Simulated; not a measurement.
Density of states of Mn₃PdN (Pm-3m, a = 3.850 Å, b = 3.850 Å, c = 3.850 Å, α = 90.00°, β = 90.00°, γ = 90.00°), in states per eV and primitive cell, averaged over bins of 0.4 eV. All numbers below come from an electronic-structure code, DFT PBEsol, scalar-relativistic, plane waves, PAW.

Plane waves to 420 eV, a k mesh through Γ of 10×10×10 on the computed 5-atom cell and Gaussian smearing (0.10 eV); collinear spin from starting moments 2.65 2.65 2.65 0.47 -0.11 μB.

The cell is relaxed at this level. The states (both spins) are summed by tetrahedra on a 15×15×15 mesh at the self-consistent density. Energies are bin centres; the table starts no lower than −8 eV and ends at 6 eV, or lower where the solved bands end.

It is a metal at this level.

```csv
E − E_F (eV),total,Mn 3d up,Mn 3d down,Pd 4d up,Pd 4d down,N 2p up,N 2p down,Mn 4s up
-7.85,1.83,0.49,0.03,0.04,0.01,0.92,0.06,0.26
-7.45,2.90,0.29,0.38,0.03,0.05,0.59,1.05,0.15
-7.05,2.19,0.25,0.23,0.03,0.03,0.53,0.72,0.13
-6.65,2.07,0.29,0.18,0.03,0.03,0.52,0.61,0.15
-6.25,2.20,0.38,0.19,0.06,0.04,0.69,0.58,0.04
-5.85,2.01,0.22,0.24,0.06,0.06,0.46,0.82,0.04
-5.45,1.79,0.29,0.16,0.08,0.07,0.24,0.70,0.16
-5.05,1.41,0.41,0.09,0.21,0.03,0.06,0.26,0.22
-4.65,2.39,0.92,0.14,0.69,0.05,0.03,0.06,0.24
-4.25,5.22,1.81,0.31,1.94,0.36,0.08,0.05,0.25
-3.85,5.14,1.35,0.43,1.68,1.11,0.11,0.03,0.06
-3.45,7.73,1.39,0.95,1.60,3.13,0.08,0.08,0.08
-3.05,6.72,1.96,0.68,0.72,2.77,0.05,0.12,0.13
-2.65,5.74,2.49,0.41,0.67,1.68,0.02,0.09,0.08
-2.25,4.78,2.94,0.15,0.87,0.50,0.02,0.01,0.12
-1.85,4.24,2.68,0.32,0.64,0.16,0.02,0.01,0.10
-1.45,5.69,3.34,0.96,0.70,0.14,0.05,0.02,0.06
-1.05,6.72,3.34,1.72,0.75,0.28,0.07,0.02,0.07
-0.65,8.02,4.16,2.18,0.71,0.36,0.05,0.01,0.03
-0.25,5.16,2.91,0.96,0.64,0.16,0.14,0.01,0.08
0.15,4.72,1.56,2.24,0.07,0.15,0.30,0.01,0.20
0.55,4.46,0.84,2.73,0.04,0.23,0.24,0.05,0.13
0.95,4.74,0.29,3.72,0.02,0.28,0.13,0.05,0.03
1.35,2.88,0.23,2.12,0.03,0.18,0.10,0.02,0.03
1.75,4.30,0.08,3.70,0.01,0.24,0.03,0.05,0.01
2.15,4.33,0.12,3.58,0.01,0.22,0.06,0.08,0.01
2.55,3.93,0.12,3.14,0.01,0.03,0.06,0.22,0.02
2.95,2.86,0.39,1.35,0.01,0.01,0.17,0.17,0.12
3.35,1.73,0.35,0.38,0.01,0.01,0.25,0.08,0.13
3.75,1.61,0.32,0.17,0.01,0.00,0.25,0.04,0.26
4.15,1.47,0.20,0.25,0.01,0.01,0.17,0.07,0.21
4.55,2.17,0.13,0.55,0.00,0.01,0.14,0.17,0.20
4.95,2.28,0.10,0.67,0.00,0.01,0.12,0.24,0.16
5.35,1.96,0.03,0.57,0.00,0.01,0.02,0.23,0.05
5.75,1.33,0.02,0.30,0.00,0.01,0.01,0.14,0.03
```

The columns after the total are the main Löwdin projections on the occupied valence shells of the potentials; 4 others are left out. The rest of the total lies in those, in shells that are empty in the free atom, which aren't projected, and between the atoms.

The run saw a state lower than the one given here. Moments started parallel, and an antiferromagnetic order may lie lower.

Only this magnetic start was tried.

Cost: 1 run of about 1.6 core-minutes, on Arm Neoverse V1 (shared hosts).